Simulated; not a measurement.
**A vibration from a frozen displacement in MgO2**

Level of theory: DFT PBEsol, scalar-relativistic, plane waves, PAW. Settings: plane waves to 420 eV, k-mesh 6×6×6 (Γ-centred), Gaussian smearing 0.05 eV. No spin polarisation. Energies are free energies at this smearing, counted from the undisturbed cell; pressure is positive in compression.

The undisturbed cell (relaxed at this level; it needn't be the usual structure):

```
CELL_PARAMETERS angstrom
-3.16765 -1.82884 3.45737
3.16765 -1.82884 3.45737
0.00000 3.65768 3.45737
ATOMIC_POSITIONS crystal
Mg 0.00000 0.00000 0.00000
Mg 0.50000 0.50000 0.00000
Mg 0.50000 0.00000 0.50000
Mg 0.00000 0.50000 0.50000
O 0.42914 0.42914 0.42914
O 0.92914 0.92914 0.42914
O 0.92914 0.42914 0.92914
O 0.42914 0.92914 0.92914
O 0.57086 0.57086 0.57086
O 0.07086 0.07086 0.57086
O 0.07086 0.57086 0.07086
O 0.57086 0.07086 0.07086
```

Atom 1 (Mg) is moved by x along the Cartesian unit vector (1.000, 0.000, 0.000); the cell and all other atoms stay fixed. The cell's volume is 120.17 Å³; the moved atoms weigh 24.305 u together and the others 200.907 u. Some rows repeat others by symmetry and weren't run.

| x (Å) | ΔE (meV/cell) | total force on the moved atoms along the move (eV/Å) | pressure (GPa) |
| --- | --- | --- | --- |
| -0.6000 | 2502.20 | 9.6585 | 7.9965 |
| -0.5000 | 1649.70 | 7.4347 | 5.4516 |
| -0.4000 | 1005.99 | 5.4872 | 3.4233 |
| -0.3000 | 542.83 | 3.8207 | 1.8891 |
| -0.2000 | 233.68 | 2.3983 | 0.8209 |
| -0.1000 | 57.26 | 1.1530 | 0.1923 |
| 0.0000 | 0.00 | 0.0000 | -0.0149 |
| 0.1000 | 57.26 | -1.1530 | 0.1923 |
| 0.2000 | 233.68 | -2.3983 | 0.8209 |
| 0.3000 | 542.83 | -3.8207 | 1.8891 |
| 0.4000 | 1005.99 | -5.4872 | 3.4233 |
| 0.5000 | 1649.70 | -7.4347 | 5.4516 |
| 0.6000 | 2502.20 | -9.6585 | 7.9965 |

Q: What frequency belongs to this motion?

A: The force constant is k = −dF/dx = 11.530 eV/Å², from the parabola through x = -0.1000, 0 and 0.1000. In every cell the moved atoms swing against the rest, so the mass is μ = m₁m₂/(m₁ + m₂) = 21.682 u, and ν̃ = 521.5 cm⁻¹ × √(|k|/μ) = 380 cm⁻¹. The pattern needn't be a normal mode: ν̃² is then a weighted mean of the squared nonzero frequencies at the zone centre of this cell, taken without macroscopic field, so it lies between the lowest and the highest of them.

Q: How far does the harmonic law reach?

A: At x = -0.600 Å, kx²/2 = 2075.40 meV against the computed 2502.20 meV (+20.6 %): the well stiffens in this direction at large amplitude.

Q: The pressure changes with x². What does that say about the frequency under compression?

A: With E = k(V)x²/2, k ∝ V^(−2γ) and x scaling with the cell as V^(1/3), P − P0 = −∂E/∂V = (2γ − 2/3) ΔE/V. At x = 0.2000 Å, V(P − P0) = 120.17 × 0.83575 / 160.2 eV = 626.86 meV and ΔE = 233.68 meV, so γ = 1/3 + V(P − P0)/(2ΔE) = 1.67. This is the Grüneisen parameter of the motion under uniform scaling of the cell: shrinking the cell evenly by 1 % in volume raises the frequency by about 1.67 %.

Cost: 7 runs of about 2.6 core-minutes in all, on Intel Xeon Platinum 8488C (Sapphire Rapids) (shared hosts).

The magnesium ion sits in a single well along this line, with no tendency to move off-centre. This fits Mg²⁺, a closed-shell ion with neither a lone pair nor low-lying d states to favour an off-centre bond. The restoring force grows faster than the displacement throughout, probably because Pauli repulsion rises steeply as the ion is pushed towards the oxygens on one side. The same repulsion would explain the positive Grüneisen parameter, since compression shortens the Mg–O contacts.

The oxygens form parallel O₂²⁻ units, and the magnesium moves at right angles to their axes. As the oxygens keep their relative positions, 380 cm⁻¹ measures the mainly ionic Mg–O lattice and not the much stiffer covalent O–O stretch. In the familiar pyrite-type form of MgO2 the peroxide units point along different diagonals, so the value needn't carry over to it. Nor does the positive curvature show that the parallel arrangement is dynamically stable, because a soft rotation of the peroxide units could go unnoticed here.
